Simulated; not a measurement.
CdAg under changes of volume

One of the cells (18.908 Å³/atom); the others are scaled copies at fixed shape and fractional positions:

```xyz
2
Lattice="1.5107 0.8722 4.7834 -1.5107 0.8722 4.7834 0.0000 -1.7444 4.7834" Properties=species:S:1:pos:R:3 pbc="T T T"
Cd    0.0000    0.0000    7.1751
Ag    0.0000    0.0000    0.0000
```

The cell comes from a database or a generator and needn't be the stable form of this composition.

* Program: an electronic-structure code
* Functional: PBE
* Potentials or basis: built-in PAW
* Cutoff: 420 eV (not typed: the program's choice for these potentials)
* k mesh: 10 × 10 × 10
* Occupations: fermi-dirac, width 0.05 eV
* Spin: no spin polarisation

| volume (Å³/atom) | energy over the lowest point (meV/atom) | pressure (GPa) |
| --- | --- | --- |
| 17.774 | 43.17 | 8.8 |
| 18.152 | 25.33 | 6.4 |
| 18.530 | 12.68 | 4.4 |
| 18.908 | 4.61 | 2.5 |
| 19.287 | ? | ? |
| 19.665 | 0.00 | -0.5 |
| 20.043 | 2.55 | -1.7 |

Problem. What does the run at 19.287 Å³/atom give?

Solution. Energy over the lowest point 0.54 meV/atom; pressure 0.9 GPa.

Worked out: A Birch-Murnaghan fit of order 3 (a polynomial in V^(-2/3)) to the other rows has its minimum at 19.54 Å³/atom with B0 = V·E''(V) = 71 GPa and B' = 5.8 at fixed shape and positions, which overstates the stiffness. It gives 0.54 meV/atom at 19.287 Å³/atom, against the run's 0.54, and -dE/dV = 0.9 GPa, against 0.9.

Energies are extrapolated to zero smearing.

Time and hardware: 7 timed runs behind this (PBE single point; inputs of 2 atoms) needed 2.1 to 3.1 s of wall time each (median 2.2 s), on 2 threads of Arm Neoverse V1. Launch command: `dft run input.yaml --threads 2 --pin off --max-ram 5120MiB --backend cpu --events-out ev --progress --plain --runs-dir out`. The hosts were shared with other jobs. The program was a development build.
